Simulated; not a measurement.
AlGaN2: course of a relaxation

Method: DFT r2SCAN, scalar-relativistic, plane waves, PAW. (500 eV cutoff, 12×12×6 k-mesh, Gaussian smearing of 0.02 eV, no spin polarisation)

What was changed: relaxed at -3 GPa.

Command:

```bash
dft run input.yaml --threads 1 --pin off --max-ram 2560MiB --backend cpu --events-out ev --progress --plain --runs-dir out
```

Input:

```yaml
crystal:
  lattice:
    - [3.1731837762, 0.0, 0.0]
    - [-1.5865918881, 2.748057761, 0.0]
    - [0.0, 0.0, 5.1413655917]
  atoms:
    - { symbol: Al, position: [0.0, 0.0, 0.9993125558] }
    - { symbol: Ga, position: [0.6666666667, 0.3333333333, 0.4973012058] }
    - { symbol: "N", position: [0.6666666667, 0.3333333333, 0.1122040995] }
    - { symbol: "N", position: [0.0, 0.0, 0.6275821489] }
basis:
  ecutwfc: 500
kpoints:
  mp_grid: { grid: [12, 12, 6] }
hamiltonian:
  xc: r2scan
scf:
  occupations: { method: gaussian, width: 0.02 }
output:
  forces: true
  stress: true
  eigenvalues: true
relax:
  adjacent_minimum: "off"
  f_tol: 0.008
  max_steps: 50
  cell: { stress_tol: 0.08, p_target: -3.0 }
```

F is the free energy. Steps run on the plane waves of an earlier cell, but the last one, and at times one on the way, on a freshly chosen basis, so a repeated geometry can differ a little in energy. The relaxation lowers the enthalpy F + PV at the target pressure, so F itself can rise.

Steps:

```csv
step,F − F(1) (eV),largest force component (eV/Å),V (Å³/atom),P (GPa)
1,0.0000,0.023,11.208,-5.47
2,-0.0101,0.010,11.125,-4.09
3,-0.0159,0.003,11.060,-2.98
4,-0.0156,0.003,11.060,-2.98
```

Relaxed structure:

```yaml
crystal:
  lattice:
    - [3.15893, 0.00000, 0.00000]
    - [-1.57947, 2.73571, 0.00000]
    - [0.00000, 0.00000, 5.11944]
  atoms:
    - { symbol: Al, position: [0.00000, 0.00000, 0.99925] }
    - { symbol: Ga, position: [0.66667, 0.33333, 0.49735] }
    - { symbol: N, position: [0.66667, 0.33333, 0.11223] }
    - { symbol: N, position: [0.00000, 0.00000, 0.62756] }
```

The structure is trigonal, space group P3m1 (No. 156). Conventional cell: a = 3.159 Å, b = 3.159 Å, c = 5.119 Å, α = 90.00°, β = 90.00°, γ = 120.00°. Around Al (site symmetry 3m) lie 4 N at 1.90 to 1.91 Å. Around Ga (site symmetry 3m) lie 4 N at 1.94 to 1.97 Å. N (site symmetry 3m) has 3 Al at 1.91 Å and 1 Ga at 1.97 Å as nearest neighbours. N (site symmetry 3m) has 1 Al at 1.90 Å and 3 Ga at 1.94 Å as nearest neighbours.

The run converged. Time: 72 s on 1 thread of Arm Neoverse V1, on a shared host, peak memory 0.51 GiB.